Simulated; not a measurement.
The system is YN.

```
Y N
1.0
     0.00000    2.64799    2.64799
     2.64799    0.00000    2.64799
     2.64799    2.64799    0.00000
Y N
1 1
Direct
  0.00000 0.00000 0.00000
  0.25000 0.25000 0.25000
```

The cell comes from a database or a generator and needn't be the stable form of this composition.

Program: an electronic-structure code. Alike in all runs: task single point; potentials or basis all-electron PAW datasets made for the crystal; no spin polarisation; cell as given; k mesh 6 × 6 × 6; smearing fermi-dirac 0.05 eV.

Order these runs on this cell by their band gap on the k mesh, lowest first.
A. level HSE06; cutoff (eV) 310
B. level PBE; cutoff (eV) 280
C. level PBE0; cutoff (eV) 310

B (2.04 eV), A (3.02 eV), C (3.70 eV).

A k mesh can miss the band edges.

Cost: 3 timed runs behind this (inputs of 2 atoms) took 4.2 s to 3.6 min of wall time each, on one thread of Arm Neoverse V1. The hosts were shared with other jobs. The program was a development build.
